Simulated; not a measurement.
**Sr₃ScB₃O₉ and a variant**

Base: an entry of the Crystallography Open Database (COD), ions relaxed with PBE at fixed cell.

```
Sr Sc B O
1.0
     6.06750    3.50307    3.06133
    -6.06750    3.50307    3.06133
     0.00000   -7.00615    3.06133
Sr Sc B O
6 2 6 18
Direct
  0.34887 0.73872 0.83804
  0.83804 0.34887 0.73872
  0.73872 0.83804 0.34887
  0.65113 0.26128 0.16196
  0.16196 0.65113 0.26128
  0.26128 0.16196 0.65113
  0.50000 0.50000 0.50000
  0.00000 0.00000 0.00000
  0.96027 0.71010 0.62968
  0.62968 0.96027 0.71010
  0.71010 0.62968 0.96027
  0.03973 0.28990 0.37032
  0.37032 0.03973 0.28990
  0.28990 0.37032 0.03973
  0.01656 0.73967 0.82681
  0.82681 0.01656 0.73967
  0.73967 0.82681 0.01656
  0.98344 0.26033 0.17319
  0.17319 0.98344 0.26033
  0.26033 0.17319 0.98344
  0.19074 0.44553 0.92055
  0.92055 0.19074 0.44553
  0.44553 0.92055 0.19074
  0.80926 0.55447 0.07945
  0.07945 0.80926 0.55447
  0.55447 0.07945 0.80926
  0.43344 0.49312 0.21551
  0.21551 0.43344 0.49312
  0.49312 0.21551 0.43344
  0.56656 0.50688 0.78449
  0.78449 0.56656 0.50688
  0.50688 0.78449 0.56656
```

Atom numbers follow the list; atoms alike are taken as one site, whose name carries the number of the first.

The numbers come from a DFT calculation (PBE, plane waves and PAW, scalar-relativistic, 420 eV cutoff, Γ-centred 3×3×3 k-points, Fermi–Dirac smearing 0.02 eV).

Gradients in 10²¹ V/m², for some of the sites:

```csv
site,atoms,V_zz base,η base,V_zz variant,η variant
Sr1,"1, 4",-4.41,0.51,-4.54,0.55
Sr2,"2, 5",-4.41,0.51,-4.17,0.57
Sr3,"3, 6",-4.41,0.51,-4.57,0.43
Sc7,7,1.33,0.00,1.38,0.24
Sc8,8,-1.09,0.00,-1.09,0.61
B9,"9, 12",2.56,0.17,2.56,0.17
B11,"11, 14",2.56,0.17,2.56,0.17
O16,"16, 19",-5.83,0.76,-5.80,0.79
O17,"17, 20",-5.83,0.76,-5.83,0.74
O22,"22, 25",-6.20,0.45,-6.23,0.46
O23,"23, 26",-6.20,0.45,-6.10,0.47
O27,"27, 30",-5.58,0.80,-5.66,0.76
O28,"28, 31",-5.58,0.80,-5.60,0.81
O29,"29, 32",-5.58,0.80,-5.48,0.82
```

Problem. Which change was made?
A. equal xy, yz and zx engineering shear strains of +1 %, ions relaxed
B. volume scaled by 0.97, ions relaxed
C. volume scaled by 1.06, ions relaxed
D. z stretched by 4 %, ions relaxed

Solution. A. It leaves 17 symmetry-distinct sites where the base has 7, which no other option does. The largest change of V_zz is on Sr2, from -4.41 to -4.17. The whole tensor moves most on Sr1, by 0.65 along its most changed direction. In per cent, |V_zz| changes by -5 to +4 on Sr, 0 to +4 on Sc, 0 on B, -2 to +1 on O (all sites that start above 0.5). Where |V_zz| stays above 0.1, η moves most on Sc8, from 0.00 to 0.61. The table leaves out 3 of the 17 sites, with |V_zz| up to 6.28; their tensors move by 0.12 at most along any direction. The statements above cover all sites.

Without spin–orbit coupling (the program notes it for Sr) the gradients can shift by some per cent, and by up to a factor of two, as the program warns.

Run times: 5 timed runs behind this (inputs of 32 atoms) needed 41 to 88 s of wall time each (median 41 s), on 4 threads of Arm Neoverse V1. Launch command: `dft run input.yaml --threads 4 --pin off --max-ram 8192MiB --backend cpu --events-out ev --progress --plain --runs-dir out`. The hosts were shared with other jobs. The program was a development build.
